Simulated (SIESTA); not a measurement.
Crystal: TePd.

```
Te Pd
1.0
     4.15210    0.00000    0.00000
    -2.07605    3.59582    0.00000
     0.00000    0.00000    5.67190
Te Pd
2 2
Cartesian
  2.0761 1.1986 4.2539
  0.0000 2.3972 1.4180
  0.0000 0.0000 2.8359
  0.0000 0.0000 0.0000
```

Base run:

- Program: SIESTA 5.4.2
- Functional: BLYP
- Potentials or basis: PseudoDojo 0.4 standard (PBE files)
- Basis: DZP (energy shift 0.003 Ry; two zetas on semicore shells)
- Grid cutoff: 800 Ry
- Energy shift: 0.003 Ry
- k mesh: 7 × 7 × 5
- Occupations: fermi-dirac, width 0.05 eV
- Spin: no spin polarisation

Its results: band gap on the k mesh none (metal or under the smearing width); pressure 14.5 GPa.

Problem. The run is repeated on the same cell with these changes: functional from BLYP to LDA; potentials or basis from PseudoDojo 0.4 standard (PBE files) to PseudoDojo 0.4 standard (LDA files). What comes out?

Solution. Band gap on the k mesh none (metal or under the smearing width); pressure -1.1 GPa.

Caveats: the basis of atomic orbitals isn't converged, which shifts pressures, moduli and gaps; the potentials were made for another functional, which shifts forces and pressure (some runs).

Not every run made on this cell is shown here.

Wall time of the runs with 4 atoms in the input: BLYP band structure, 3.7 min; LDA band structure, 4.1 min. They ran on one thread of Intel Xeon at 2.5 GHz (Skylake/Cascade Lake). Launch command: `siesta < TePd.fdf > TePd.out 2>&1`. Each time covers all that its run computed. The hosts were shared, so the times are rough.
